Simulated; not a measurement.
## MoPt: the effect of target pressure

MoPt:

```xyz
2
Lattice="2.8215 0.0000 0.0000 -1.4107 2.4435 0.0000 0.0000 0.0000 4.5271" Properties=species:S:1:pos:R:3 pbc="T T T"
Pt    0.0000    1.6290    2.2635
Mo    1.4107    0.8145    0.0000
```

The cell comes from a database or a generator and needn't be the stable form of this composition.

Alike in all runs:

```yaml
Program: an electronic-structure code
Task: relaxation of cell and atoms
Functional: PBEsol
Potentials_or_basis: all-electron LAPW, scalar-relativistic
Basis_error_allowed: 0.001 eV/atom
k_mesh: 11 × 11 × 6
Occupations: fermi-dirac, width 0.05 eV
Spin: no spin polarisation
```

Each run relaxes the cell or the atoms first.

Q: One run gave: relaxed volume 14.74 Å³/atom. Which target pressure did it use?
A. 30 GPa
B. 20 GPa
C. 5 GPa
D. 0 GPa
E. 10 GPa

A: C.

```tsv
target pressure	relaxed volume (Å³/atom)
0 GPa	14.98
5 GPa	14.74
10 GPa	14.52
20 GPa	14.12
30 GPa	13.78
```

Time and hardware: 5 timed runs behind this (PBEsol cell relaxation; inputs of 2 atoms) needed 3.4 to 4 min of wall time each (median 3.5 min), on one thread of Arm Neoverse V2. The hosts were shared, and the program was a development build.
